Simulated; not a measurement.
TlNi2S2:

```
Tl Ni S
1.0
    -1.89600    1.89600    6.38500
     1.89600   -1.89600    6.38500
     1.89600    1.89600   -6.38500
Tl Ni S
1 2 2
Direct
  0.00000 0.00000 0.00000
  0.25000 0.75000 0.50000
  0.75000 0.25000 0.50000
  0.64000 0.64000 0.00000
  0.36000 0.36000 0.00000
```

Base run:

* Program: an electronic-structure code
* Functional: PBEsol
* Potentials or basis: built-in PAW
* Cutoff: 420 eV
* Density cutoff: 1680 eV
* k mesh: 7 × 7 × 7
* Occupations: fermi-dirac, width 0.05 eV
* Spin: non-collinear spin, ferromagnetic start, spin-orbit coupling
* Starting moments: [[0.0, 0.0, 0.0], [1.0, 0.0, 0.0], [1.0, 0.0, 0.0], [0.0, 0.0, 0.0], [0.0, 0.0, 0.0]] μB

Its results: band gap on the k mesh none (metal or under the smearing width); pressure -9.5 GPa; net moment 0.31 μB per cell; largest force 1.962 eV/Å.

Problem. The run is repeated on the same cell with these changes: functional from PBEsol to LDA; moments at the start from [0.0, 0.0, 0.0, 1.0, 0.0, 0.0, 1.0, 0.0, to [0.0, 0.0, 0.0, 0.0, 0.0, 1.0, 0.0, 0.0,. What comes out?

Solution. Band gap on the k mesh none (metal or under the smearing width); pressure -12.3 GPa; net moment 0.00 μB per cell; largest force 2.174 eV/Å.

Caveats: the PAW data sets come from PBE, with cores solved anew for the run's functional, which leaves a small shift of forces and pressure; forces of over 1 eV/Å show positions far from the minimum, so gaps and moduli don't describe the material at rest.

Not every run made on this cell is shown here.

Wall time of the runs with 5 atoms in the input: LDA band structure with spin-orbit coupling, 97 s on 2 threads of Intel Xeon 6975P-C (Granite Rapids); PBEsol band structure with spin-orbit coupling, 2.6 min on 2 threads of Intel Xeon Platinum 8375C (Ice Lake). This isn't a like-for-like benchmark. The hosts were shared, so the times are rough. The program was a development build.
